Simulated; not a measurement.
# In3SnAu12, space group Pmm2: a conversion between chain and input file

With the Python package of the program (0.2.0).

Notebook, run cell by cell (the value of a cell's last expression is shown):

**Cell 1**
```python
from pathlib import Path

import dft as az
from ase import Atoms
```

**Cell 2**
```python
atoms = Atoms(
    ["In", "In", "In", "Sn", "Au", "Au", "Au", "Au", "Au", "Au", "Au", "Au", "Au", "Au", "Au", "Au"],
    scaled_positions=[
        (0.5, 0.5, 0.332465),
        (0.0, 0.749279, 0.666376),
        (0.0, 0.250721, 0.666376),
        (0.5, 0.0, 0.334197),
        (0.0, 0.0, 0.673282),
        (0.0, 0.5, 0.666817),
        (0.5, 0.747487, 0.332431),
        (0.5, 0.252513, 0.332431),
        (0.5, 0.625565, 0.833588),
        (0.5, 0.127501, 0.83435),
        (0.5, 0.872499, 0.83435),
        (0.5, 0.374435, 0.833588),
        (0.0, 0.623582, 0.164972),
        (0.0, 0.125382, 0.164902),
        (0.0, 0.874618, 0.164902),
        (0.0, 0.376418, 0.164972),
    ],
    cell=[
        (4.90178, 0.0, 0.0),
        (0.0, 11.743179, 0.0),
        (0.0, 0.0, 5.3603),
    ],
    pbc=True,
)
system = az.Crystal.from_ase(atoms)
```

**Cell 3**
```python
system.resolved().tree()["lattice"]
```
Output:
```text
((4.90178, 0.0, 0.0), (0.0, 11.743179, 0.0), (0.0, 0.0, 5.3603))
```

**Cell 4**
```python
base = (
    system.calculation()
    .functional("pbesol")
    .pseudopotentials("paw")
    .kpoints(length=24)
    .occupations("cold", width=0.15)
    .phonons("fd", supercell=2, temperatures=(0, 800, 100))
)
Path("written.yaml").write_text(base.to_yaml())
back = az.Calculation.from_yaml("written.yaml")
print(back.to_python())
print("same input:", back.to_yaml() == base.to_yaml())
```
Output:
```text
(
    az.Lattice.of(((4.90178, 0.0, 0.0), (0.0, 11.743179, 0.0), (0.0, 0.0, 5.3603)))
    .atom("In", (0.5, 0.5, 0.332465))
    .atom("In", (0.0, 0.749279, 0.666376))
    .atom("In", (0.0, 0.250721, 0.666376))
    .atom("Sn", (0.5, 0.0, 0.334197))
    .atom("Au", (0.0, 0.0, 0.673282))
    .atom("Au", (0.0, 0.5, 0.666817))
    .atom("Au", (0.5, 0.7474870000000001, 0.332431))
    .atom("Au", (0.5, 0.252513, 0.332431))
    .atom("Au", (0.5, 0.625565, 0.833588))
    .atom("Au", (0.5, 0.127501, 0.8343499999999999))
    .atom("Au", (0.5, 0.872499, 0.8343499999999999))
    .atom("Au", (0.5, 0.374435, 0.833588))
    .atom("Au", (0.0, 0.623582, 0.164972))
    .atom("Au", (0.0, 0.125382, 0.164902))
    .atom("Au", (0.0, 0.874618, 0.164902))
    .atom("Au", (0.0, 0.37641800000000003, 0.164972))
    .calculation()
    .kpoints(5, 2, 4)
    .functional("pbesol")
    .pseudopotentials(kind="paw")
    .occupations(method="cold", width=0.15)
    .phonons(method="fd", supercell=(2, 2, 2), temperatures=(0.0, 800.0, 100.0))
)

same input: True
```

File `written.yaml` afterwards:
```yaml
crystal:
  lattice:
    - [4.90178, 0.0, 0.0]
    - [0.0, 11.743179, 0.0]
    - [0.0, 0.0, 5.3603]
  atoms:
    - { symbol: In, position: [0.5, 0.5, 0.332465] }
    - { symbol: In, position: [0.0, 0.749279, 0.666376] }
    - { symbol: In, position: [0.0, 0.250721, 0.666376] }
    - { symbol: Sn, position: [0.5, 0.0, 0.334197] }
    - { symbol: Au, position: [0.0, 0.0, 0.673282] }
    - { symbol: Au, position: [0.0, 0.5, 0.666817] }
    - { symbol: Au, position: [0.5, 0.7474870000000001, 0.332431] }
    - { symbol: Au, position: [0.5, 0.252513, 0.332431] }
    - { symbol: Au, position: [0.5, 0.625565, 0.833588] }
    - { symbol: Au, position: [0.5, 0.127501, 0.8343499999999999] }
    - { symbol: Au, position: [0.5, 0.872499, 0.8343499999999999] }
    - { symbol: Au, position: [0.5, 0.374435, 0.833588] }
    - { symbol: Au, position: [0.0, 0.623582, 0.164972] }
    - { symbol: Au, position: [0.0, 0.125382, 0.164902] }
    - { symbol: Au, position: [0.0, 0.874618, 0.164902] }
    - { symbol: Au, position: [0.0, 0.37641800000000003, 0.164972] }
kpoints:
  mp_grid:
    grid: [5, 2, 4]
hamiltonian:
  xc: pbesol
  pseudopotentials:
    kind: paw
scf:
  occupations:
    method: cold
    width: 0.15
phonons:
  method: fd
  supercell: [2, 2, 2]
  temperatures:
    t_min: 0.0
    t_max: 800.0
    t_step: 100.0
```

The input is only written out: it wasn't run, and its settings aren't tested. The structure comes from a database and needn't be a stable phase.

Run time: the run behind this (16 atoms in its input) took 0.9 s of wall time on one thread of Arm Neoverse N1. The host was shared, and the program was a development build.
